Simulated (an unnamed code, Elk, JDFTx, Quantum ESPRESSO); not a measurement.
GaP: 4 runs at one level of theory

```
Ga P
1.0
     0.00000    2.72525    2.72525
     2.72525    0.00000    2.72525
     2.72525    2.72525    0.00000
Ga P
1 1
Direct
  0.00000 0.00000 0.00000
  0.75000 0.75000 0.75000
```

Alike in all runs: task equation of state; functional LDA; k mesh 8 × 8 × 8; occupations fermi-dirac, width 0.05 eV; no spin polarisation; no spin-orbit coupling. LDA stands for any of its common fits.

```json
{"program and potentials": "JDFTx, PseudoDojo-SR-LDA-0.4.1-standard", "plane-wave cutoff (eV)": "1088", "notes": "-", "equilibrium volume (Å³/atom)": "19.55", "bulk modulus (GPa)": "90.1"}
{"program and potentials": "unnamed code, all-electron LAPW, scalar-relativistic", "plane-wave cutoff (eV)": "-", "notes": "-", "equilibrium volume (Å³/atom)": "19.59", "bulk modulus (GPa)": "90.2"}
{"program and potentials": "Elk, all-electron APW+lo, large basis", "plane-wave cutoff (eV)": "-", "notes": "-", "equilibrium volume (Å³/atom)": "19.60", "bulk modulus (GPa)": "90.0"}
{"program and potentials": "Quantum ESPRESSO, PseudoDojo 0.4.1 SR LDA standard", "plane-wave cutoff (eV)": "1088", "notes": "-", "equilibrium volume (Å³/atom)": "19.55", "bulk modulus (GPa)": "90.1"}
```

The equilibrium volume spans 19.55 (Quantum ESPRESSO, PseudoDojo 0.4.1 SR LDA standard) to 19.60 Å³/atom (Elk, all-electron APW+lo, large basis), with all-electron results at 19.59 to 19.60. The bulk modulus spans 90.0 (Elk, all-electron APW+lo, large basis) to 90.2 GPa (unnamed code, all-electron LAPW, scalar-relativistic), with all-electron results at 90.0 to 90.2.

Differences between rows come from potentials, basis sets and numerical settings, since the functional is the same but for its coding. Runs on potential files found faulty are left out.

The two plane-wave codes give identical results with the same potentials, so the choice between them has no visible effect here. The all-electron volumes are slightly larger, at 19.59 and 19.60 Å³/atom against 19.55 Å³/atom, an offset that probably reflects the pseudopotential description of the Ga core and semicore region. The bulk modulus shows no corresponding separation: the plane-wave value of 90.1 GPa lies between the two all-electron values.

The stiffness is that of a tetrahedral network of polar covalent bonds, in which compression raises the kinetic energy of the bonding electrons and the repulsion between closed shells. All four volumes are somewhat below the experimental one, as expected from the usual overbinding of LDA in semiconductors. Since this contraction is common to both treatments of the core, it belongs to the functional rather than to the potentials, and the close agreement between codes is evidence of numerical precision, not of accuracy against experiment. Compression of this one phase does not locate the pressure at which the tetrahedral network gives way to a denser structure.

Wall times with 2 atoms in the input, where recorded: LDA equation of state in the unnamed code, 77 s on one thread of Arm Neoverse V1. The hosts were shared, and the unnamed code was a development build. Quantum ESPRESSO was version 7.5.
